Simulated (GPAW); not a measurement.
# NbAs (I4_1md) in GPAW: further runs

Aim: see how the results for NbAs move with the level of theory and the settings. Levels: r2SCAN, LDA. Tasks: equation of state.

All numbers are computed with GPAW 26.7.0; they aren't measurements. Logs are shortened: lines on timing, memory, paths and dates and some standing lists are left out, and cuts for length are marked. The log counts tension as positive stress, the text compression.

## 1. Starting point

The structure is tetragonal, space group I4_1md (No. 109). Conventional cell: a = 3.452 Å, b = 3.452 Å, c = 11.680 Å, α = 90.00°, β = 90.00°, γ = 90.00°. Nb (site symmetry 2mm) is surrounded by 6 As at 2.60 to 2.63 Å. As (site symmetry 2mm) is surrounded by 6 Nb at 2.60 to 2.63 Å.

## 2. Equation of state, r2SCAN

Contents of run.py:

```python
from ase import Atoms
from ase.eos import EquationOfState
from ase.io import Trajectory
from ase.units import GPa
from ase.parallel import parprint
from gpaw import GPAW, PW

atoms = Atoms(['Nb', 'Nb', 'As', 'As'],
              cell=[[-1.72585, 1.72585, 5.84],
                    [1.72585, -1.72585, 5.84],
                    [1.72585, 1.72585, -5.84]],
              scaled_positions=[[0.5, 0.0, 0.5],
                                [0.75, 0.75, 0.0],
                                [0.916, 0.416, 0.5],
                                [0.166, 0.166, 0.0]],
              pbc=True)

traj = Trajectory('eos.traj', 'w')
volumes, energies = [], []
for x in [0.94, 0.96, 0.98, 1.0, 1.02, 1.04, 1.06]:
    a = atoms.copy()
    a.set_cell(atoms.cell * x**(1 / 3), scale_atoms=True)
    calc = GPAW(mode=PW(600),
                xc='MGGA_X_R2SCAN+MGGA_C_R2SCAN',
                kpts={'size': (7, 7, 7), 'gamma': True},
                occupations={'name': 'fermi-dirac', 'width': 0.05},
                nbands=34,
                convergence={'density': 1e-05, 'energy': 1e-05},
                maxiter=150,
                txt=f'eos-{x:.2f}.txt')
    a.calc = calc
    energies.append(a.get_potential_energy(force_consistent=True))
    volumes.append(a.get_volume())
    p = -a.get_stress()[:3].mean() / GPa
    calc.write(f'eos-{x:.2f}.gpw')
    traj.write(a)
    parprint(f'{x:.2f} {volumes[-1]:10.4f} A^3 {energies[-1]:14.6f} eV {p:9.3f} GPa', flush=True)

v0, e0, B = EquationOfState(volumes, energies, eos='birchmurnaghan').fit()
parprint(f'V0 = {v0:.4f} A^3, E0 = {e0:.6f} eV, B0 = {B / GPa:.2f} GPa')
```

Potentials or basis: GPAW PAW data sets (gpaw-data 1.2.1), pw.

Started as:

```console
$ OMP_NUM_THREADS=1 mpirun -n 4 gpaw python run.py
```

Output:

```text
__  _  _
 | _ |_)|_||  |
 |__||  | ||/\| - 26.7.0

Input parameters:
  mode=PW(ecut=600.0),
  convergence={'density': 1e-05, 'energy': 1e-05},
  kpts=MonkhorstPack(size=(7, 7, 7), gamma=True),
  maxiter=150,
  nbands=34,
  occupations=Occupations(name='fermi-dirac', width=0.05),
  xc=XC(name='MGGA_X_R2SCAN+MGGA_C_R2SCAN')

Diagonalizing LCAO Hamiltonian
Converting LCAO to pw mode

       Nb

        As

       As

        Nb

Atoms  # Å, Bohr magnetons
|   | symbol |         x |         y |        z |    initial magnetic moments |
|---|--------|-----------|-----------|----------|-----------------------------|
| 0 |     Nb |  0.000000 |  1.690619 | 0.000000 | ( 0.0000,  0.0000,  0.0000) |
| 1 |     Nb |  0.000000 | -0.000000 | 8.581174 | ( 0.0000,  0.0000,  0.0000) |
| 2 |     As | -0.000000 |  1.690619 | 4.759691 | ( 0.0000,  0.0000,  0.0000) |
| 3 |     As | -0.000000 |  0.000000 | 1.899300 | ( 0.0000,  0.0000,  0.0000) |

Unit cell  # Å
| periodic |         x |         y |         z |  lengths |     angles |
|----------|-----------|-----------|-----------|----------|------------|
|      yes | -1.690619 |  1.690619 |  5.720783 | 6.200302 | 148.353918 |
|      yes |  1.690619 | -1.690619 |  5.720783 | 6.200302 | 148.353918 |
|      yes |  1.690619 |  1.690619 | -5.720783 | 6.200302 |  45.363182 |

Number of symmetries: 4
Symmetry operations  # r_c * U_cc + t_c -> r_c
|   | kind |            matrix            |
|---|------|------------------------------|
| 0 |  σ   |  1, 1, 1,  0, 0,-1,  0,-1, 0 |
| 1 |  E   |  1, 0, 0,  0, 1, 0,  0, 0, 1 |
| 2 |  C2  |  0, 1, 0,  1, 0, 0, -1,-1,-1 |
| 3 |  σ   |  0, 0,-1,  1, 1, 1, -1, 0, 0 |

BZ-sampling:
  Number of BZ points: 343
  Number of IBZ points: 64

  Monkhorst-Pack size: [7, 7, 7]
  Monkhorst-Pack shift: [0, 0, 0]

K-points  # in reciprocal-cell coordinates
|     |                                coordinates |     weight |
|-----|--------------------------------------------|------------|
|   0 | (  0.00000000,   0.00000000,   0.00000000) | 0.00291545 |
|   1 | (  0.14285714,  -0.14285714,  -0.14285714) | 0.00583090 |
|   2 | (  0.14285714,  -0.14285714,   0.00000000) | 0.01166181 |
|   3 | (  0.14285714,  -0.14285714,   0.14285714) | 0.00583090 |
|   4 | (  0.14285714,   0.00000000,  -0.14285714) | 0.01166181 |
|   5 | (  0.14285714,   0.00000000,   0.00000000) | 0.01166181 |
|   6 | (  0.14285714,   0.14285714,  -0.14285714) | 0.00583090 |
|   7 | (  0.28571429,  -0.28571429,  -0.28571429) | 0.00583090 |
|   8 | (  0.28571429,  -0.28571429,  -0.14285714) | 0.01166181 |
|   9 | (  0.28571429,  -0.28571429,   0.00000000) | 0.01166181 |
| ... |                                            |            |
|  63 | (  0.42857143,   0.42857143,   0.42857143) | 0.02332362 |

Plane wave coefficients: 2219
Cutoff: 600.0 eV

Spin-components: 1 (collinear spins)
Bands:           34
Projectors:      22
Spin-degeneracy: 2
Datatype:        complex128

Parallelization:
  kpt:    4
  domain: 1
  band:   1

Density:
  Valence electrons: 36.0
  Components: 1
  Grid points: [36 36 36]
  Charge: 0.0  # |e|

Potential:
  Grid points: [36 36 36]

species:
  Nb:
    name:    Niobium
    Z:       41.0
    valence: 13
    core:    28
    charge:  0.0  # [|e|]
    compensation charges:
      type: gauss
      rc: 0.40  # [Å]
      lmax: 2
    cutoffs:
      filter: 2.35  # [Å]
      core: 1.51  # [Å]
    projectors
    | kind |    occ | energy [eV] | rcut [Å] |
    |------|--------|-------------|----------|
    |   4s |  2.000 |     -58.361 |    1.323 |
    |   5s |  1.000 |      -3.980 |    1.323 |
    |   4p |  6.000 |     -34.526 |    1.323 |
    |   5p |  0.000 |      -1.111 |    1.323 |
    |   4d |  4.000 |      -3.041 |    1.244 |
    |    d |        |      24.171 |    1.244 |

    Using partial waves for Nb as LCAO basis

  As:
    name:    Arsenic
    Z:       33.0
    valence: 5
    core:    28
    charge:  0.0  # [|e|]
    compensation charges:
      type: gauss
      rc: 0.33  # [Å]
      lmax: 2
    cutoffs:
      filter: 1.87  # [Å]
      core: 2.96  # [Å]
    projectors
    | kind |    occ | energy [eV] | rcut [Å] |
    |------|--------|-------------|----------|
    |   4s |  2.000 |     -14.487 |    1.058 |
    |   4p |  3.000 |      -5.196 |    1.058 |
    |    s |        |      12.725 |    1.058 |
    |    p |        |      22.016 |    1.058 |
    |    d |        |       0.000 |    1.058 |

    Using partial waves for As as LCAO basis

Reference energy: -330818.242778  # eV

eigensolver:
  PPCG
  Converge bands: occupied
  niter=2

density mixing:
  MSR1-Mixer
  Pratt-step length: 0.05
  Maximum mixing coefficient: 0.75
  Old densities: 10
  SVD Regularization: 0.005
  Good broyden scale: 1.0
  Trust region scale: 1.0
  Backstep threshold: 4.0
  History deletion threshold: 6.0
  Fourier metric: weight=20.0, sigma=0.015

occupation numbers:
  Fermi-Dirac:
    width: 0.0500  # eV

poisson solver:
  ecut: 4800.0  # eV

xc functional:
  name: MGGA_X_R2SCAN+MGGA_C_R2SCAN with 2 nearest neighbor stencil

convergence criteria:
- Maximum integral of absolute [dens]ity change: 1e-05 electrons / valence electron
- Maximum [total energy] change in last 3 cyles: 1e-05 eV / valence electron
- Maximum integral of absolute [eigenst]ate change: 4e-08 eV^2 / valence electron
maximum number of iterations: 150

SCF iterations
|iter     | |      energy | eigst |  dens |
|---------|-|-------------|-------|-------|
|iter:   1| |  -83.557398 | +0.20 |       |
|iter:   2| |  -74.076200 | -1.57 | -0.99 |
|iter:   3| |  -72.982560 | -0.82 | -1.03 |
|iter:   4| |  -72.825731 | -2.01 | -1.45 |
|iter:   5| |  -72.843204 | -2.95 | -1.87 |
|iter:   6| |  -72.844581 | -3.96 | -2.45 |
|iter:   7| |  -72.844555 | -5.12 | -3.00 |
|iter:   8| |  -72.844410c| -6.12 | -3.14 |
|iter:   9| |  -72.844424c| -6.57 | -3.87 |
|iter:  10| |  -72.844424c| -7.65c| -4.28 |
|iter:  11| |  -72.844424c| -7.66c| -4.81 |
|iter:  12| |  -72.844424c| -8.25c| -5.21c|

Converged in 12 steps
Energy contributions relative to reference atoms: (reference = -330818.242778)

Energy contributions:
  Kinetic:          43.807864
  Coulomb:         -45.984364
  Zero:             -0.445510
  External:          0.000000
  Xc:              -70.218500
  Entropy:          -0.007830
  Spinorbit:         0.000000
  ----------------------------
  Free energy:     -72.848339
  Extrapolated:    -72.844424

dipole moment: (-21.839367, -1.672900, 26.313997)  # |e|*Ang

Fermi level: 11.511
Eigenvalues  # (at kpt = [0.000, 0.000, 0.000])
| band index |      eig [eV] | occ [0-2] |
|------------|---------------|-----------|
|          0 |       -45.377 |     2.000 |
|        ... |               |           |
|         10 |         4.660 |     2.000 |
|         11 |         8.321 |     2.000 |
|         12 |         8.973 |     2.000 |
|         13 |         8.973 |     2.000 |
|         14 |         9.210 |     2.000 |
|         15 |         9.609 |     2.000 |
[... 8 lines left out ...]
|         24 |        15.985 |     0.000 |
|         25 |        15.985 |     0.000 |
|        ... |               |           |
|         33 |        25.877 |     0.000 |

No gap
No difference between direct/indirect transitions

Stress tensor  # eV/Ang^3
|         x |         y |         z |
|-----------|-----------|-----------|
| -0.091635 |  0.000000 |  0.000000 |
|  0.000000 | -0.091635 |  0.000000 |
|  0.000000 |  0.000000 | -0.094224 |

# Writing to eos-0.94.gpw (mode='')
```

stdout:

```text
<dir> UserWarning: The angles between your unit-cell vectors are 148.4, 148.4 and 45.4 degrees.  Results may be wrong!  Please Niggli-reduce your unit-cell so that the angles are closer to 90 degrees:

  from ase.build import niggli_reduce
  niggli_reduce(atoms)

  warnings.warn(
<dir> UserWarning: The angles between your unit-cell vectors are 148.4, 148.4 and 45.4 degrees.  Results may be wrong!  Please Niggli-reduce your unit-cell so that the angles are closer to 90 degrees:

  from ase.build import niggli_reduce
  niggli_reduce(atoms)

  warnings.warn(
<dir> UserWarning: The angles between your unit-cell vectors are 148.4, 148.4 and 45.4 degrees.  Results may be wrong!  Please Niggli-reduce your unit-cell so that the angles are closer to 90 degrees:

  from ase.build import niggli_reduce
  niggli_reduce(atoms)

  warnings.warn(
<dir> UserWarning: The angles between your unit-cell vectors are 148.4, 148.4 and 45.4 degrees.  Results may be wrong!  Please Niggli-reduce your unit-cell so that the angles are closer to 90 degrees:

  from ase.build import niggli_reduce
  niggli_reduce(atoms)

  warnings.warn(
0.94    65.4044 A^3     -72.848339 eV    14.820 GPa
0.96    66.7960 A^3     -72.956376 eV    10.069 GPa
0.98    68.1875 A^3     -73.025240 eV     5.796 GPa
1.00    69.5791 A^3     -73.058938 eV     1.954 GPa
1.02    70.9707 A^3     -73.060945 eV    -1.501 GPa
1.04    72.3623 A^3     -73.034806 eV    -4.605 GPa
1.06    73.7539 A^3     -72.982779 eV    -7.396 GPa
V0 = 70.3665 A^3, E0 = -73.063791 eV, B0 = 173.10 GPa
```

It took 21 min on 4 MPI ranks of Arm Neoverse V2, shared host; peak memory 0.94 GiB.

What came out:

- Equilibrium volume: 17.59 Å³/atom (rough: see the caveat)
- Bulk modulus at fixed shape and positions: 173 GPa (rough)

Energy against volume, from the lowest point:
```tsv
volume (Å³/atom)	energy (meV/atom)
16.351	53.15
16.699	26.14
17.047	8.93
17.395	0.50
17.743	0.00
18.091	6.53
18.438	19.54
```

Caveat: the k mesh is coarse (spacing up to 0.37 Å⁻¹), so the values aren't converged; the cell was scaled at fixed shape and fractional positions, which overstates the stiffness of a crystal with free parameters, most of all of layers and chains; the PAW data sets were made with another functional, which shifts forces and pressure a little; the program warned that so skewed a cell can give wrong results.

## 3. Equation of state, LDA

Changes to run.py since step 2:

```diff
@@ -23,3 +23,3 @@
     calc = GPAW(mode=PW(600),
-                xc='MGGA_X_R2SCAN+MGGA_C_R2SCAN',
+                xc='LDA',
                 kpts={'size': (7, 7, 7), 'gamma': True},
```

Potentials or basis: the program's PAW data sets (release 1.2.1) made for this functional, pw.

Started as:

```console
$ OMP_NUM_THREADS=1 mpirun -n 4 gpaw python run.py
```

It took 5.9 min on 4 MPI ranks of Arm Neoverse V2, shared host; peak memory 0.51 GiB.

The run converged. Its results:

```
Equilibrium volume                        : 16.82 Å³/atom
Bulk modulus at fixed shape and positions : 188 GPa
Pressure derivative of the bulk modulus   : 4.5
```

Energy against volume, from the lowest point:
```
volume (Å³/atom)  energy (meV/atom)
          16.351               7.67
          16.699               0.00
          17.047               1.12
          17.395              10.10
          17.743              26.11
          18.091              48.39
          18.438              76.28
```

Caveat: the k mesh is coarse (spacing up to 0.37 Å⁻¹), so the values aren't converged; the cell was scaled at fixed shape and fractional positions, which overstates the stiffness of a crystal with free parameters, most of all of layers and chains; the program warned that so skewed a cell can give wrong results.
